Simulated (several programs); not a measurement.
**Many methods on one cell: CaC2 (Immm)**

CaC2 (Immm) from a database structure, relaxed with r2SCAN in the unnamed code, was computed with several methods. It is orthorhombic, Immm (No. 71); conventional cell a = 3.779 Å, b = 4.871 Å, c = 5.330 Å, 16.35 Å³ an atom. Around Ca lie 8 C at 2.62–2.74 Å; around C lie 1 C at 1.25 Å and 4 Ca at 2.62–2.74 Å. Calculated for a static, non-magnetic cell.

```
CELL_PARAMETERS angstrom
-1.88934 2.43537 2.66495
1.88934 -2.43537 2.66495
1.88934 2.43537 -2.66495
ATOMIC_POSITIONS crystal
Ca 0.00000 0.00000 0.00000
C 0.37182 0.50000 0.87182
C 0.62818 0.50000 0.12818
```

Gaps and times are for a single point on this cell; volume and bulk modulus come from each method's own relaxation or energy curve at fixed shape, which is too stiff where a cell has free coordinates or axes. Times are rough, from shared hosts (AMD EPYC 7B13; Arm Neoverse V1; Arm Neoverse V2), and each method has its own mesh and cell size. A double dagger marks a value from a curve with shape and coordinates held. A star marks a curve whose lowest point is an end point. PM6 (MOPAC), PM7 (MOPAC), GFN1-xTB (tblite), GFN2-xTB (tblite) treat a cluster of cells at its zone centre, which samples few k points: where these miss a band edge, the gap comes out too large for that reason alone. Gaps from k meshes are read at a limited set of points (mesh, symmetry points, PBE's band edges), so each method's own least gap may be somewhat smaller. xTB and the PM methods were fitted mostly to molecules, and can miss a solid's gap by electronvolts. Minimal bases can be far off for gaps. Times of the plane-wave ladder aren't listed, since it ran on unlike processors and cards. GLLB-SC's gap includes the derivative discontinuity. G0W0 is at finite bands, cutoff and mesh. d marks a direct gap, i an indirect one (no mark: not told apart), a dash a value that wasn't computed or didn't pass its checks.

```tsv
method	kind	gap (eV)	own volume (Å³/atom)	bulk modulus (GPa)	atoms computed	processor time
PBEsol	semilocal	–	15.86	–	3	–
light PBE (260 eV and a coarse mesh)	light plane-wave	2.33 i	–	–	3	0.86 s
PM7 (MOPAC)	semi-empirical	8.91	14.83*‡	148*‡	cluster	–
PM6 (MOPAC)	semi-empirical	8.50	–	–	cluster	–
LDA	semilocal	2.24 i	15.24	–	3	–
GFN1-xTB (tblite)	tight binding	1.08	15.47‡	90‡	cluster	–
PBE	semilocal	2.38 i	16.52	92‡	3	–
GFN2-xTB (tblite)	tight binding	2.10	14.44*‡	83*‡	cluster	–
PBE/SZV (CP2K)	small basis	2.39 i	16.91‡	102‡	3	–
r2SCAN	semilocal	2.75 i	16.35	97‡	3	–
GLLB-SC (GPAW)	model potential	4.74	–	–	3	–
PBE/DZVP (CP2K)	small basis	2.28 i	16.57‡	95‡	3	–
PBE/single zeta (GPAW)	small basis	2.46 i	–	–	3	–
G0W0@PBE (140 eV screening cutoff)	many-body	4.48	–	–	3	–
G0W0@LDA (140 eV screening cutoff)	many-body	4.41	–	–	3	–
PBE0	hybrid	4.52 d	–	–	3	–
HSE06	hybrid	3.78 d	16.41	–	3	–
DDH-PBE0	hybrid	4.59 d	–	–	3	–
Hartree-Fock	exact exchange	10.24 d	–	–	3	–
r2SCAN0	hybrid	4.70 d	–	–	3	–
G0W0@HSE06 (140 eV screening cutoff)	many-body	5.19	–	–	3	–
G0W0@r2SCAN (210 eV screening cutoff)	many-body	4.87	–	–	3	–
```

Against HSE06 (3.78 eV) and with closed or daggered gaps left aside, the nearest gap at the points sampled is that of G0W0@LDA (140 eV screening cutoff) (+0.63 eV) and the farthest that of Hartree-Fock (+6.46 eV). HSE06 is only a yardstick of convenience, and nearness to it can be luck.

Volumes against r2SCAN's: PBEsol -3.0 %, LDA -6.8 %, PBE +1.0 %, HSE06 +0.4 %.
